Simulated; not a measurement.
# ThPb3: a relaxation

The task is a relaxation on ThPb3. The structure is shown as the input types it.

Method: DFT, PBEsol, all-electron LAPW, scalar-relativistic.

1 further run of the same task is left out (set aside as unsound or not needed).

### 1 The system as given

It takes space group Pm-3m (No. 221, cubic). Conventional cell: a = 4.855 Å, b = 4.855 Å, c = 4.855 Å, α = 90.00°, β = 90.00°, γ = 90.00°. Th (site symmetry m-3m) has 12 Pb at 3.43 Å as nearest neighbours. Pb (site symmetry 4/mmm) has 4 Th at 3.43 Å and 8 Pb at 3.43 Å as nearest neighbours.

Structure file:

```xyz
4
Lattice="4.8550 0.0000 0.0000 0.0000 4.8550 0.0000 0.0000 0.0000 4.8550" Properties=species:S:1:pos:R:3 pbc="T T T"
Th    0.0000    0.0000    0.0000
Pb    0.0000    2.4275    2.4275
Pb    2.4275    0.0000    2.4275
Pb    2.4275    2.4275    0.0000
```

### 2 The run

File input.yaml:

```yaml
crystal:
  lattice:
    - [4.855, 0.0, 0.0]
    - [0.0, 4.855, 0.0]
    - [0.0, 0.0, 4.855]
  atoms:
    - { symbol: Th, position: [0.0, 0.0, 0.0] }
    - { symbol: Pb, position: [0.0, 0.5, 0.5] }
    - { symbol: Pb, position: [0.5, 0.0, 0.5] }
    - { symbol: Pb, position: [0.5, 0.5, 0.0] }
kpoints:
  mp_grid: { grid: [7, 6, 8] }
scf:
  occupations: { method: fermi_dirac, width: 0.05 }
  max_iter: 100
hamiltonian:
  xc: pbesol
  pseudopotentials: { kind: all_electron, lapw: { basis_error: 0.001 } }
output:
  forces: true
  stress: true
relax:
  f_tol: 0.005
  max_steps: 80
```

The run is started by

```bash
> dft run input.yaml --threads 1 --pin off --max-ram 3072MiB --backend cpu --events-out ev --progress --plain --runs-dir out
```

What happens when this is run?

This run ends as converged, with warnings (symmetry narrowed by mesh). Its log warns: «crystal.symmetry: narrowed to the stabiliser of the k-point mesh — unitary ops 48 → 8; excluded 40 operations that carry a point of the 7×6×8 mesh (shift [0, 0 ...»

In the input, kpoints.mp_grid.grid is [7, 6, 8]. Unequal divisions along equivalent axes break the crystal's symmetry in the sampling.

Run again and compare: set kpoints.mp_grid.grid to [7, 7, 7].

Of two timed runs behind this (inputs of 4 atoms), the shorter took 93 s of wall time and the longer 2.4 min, on one thread of Arm Neoverse V2. The hosts were shared, so the times are rough. The program was a development build.
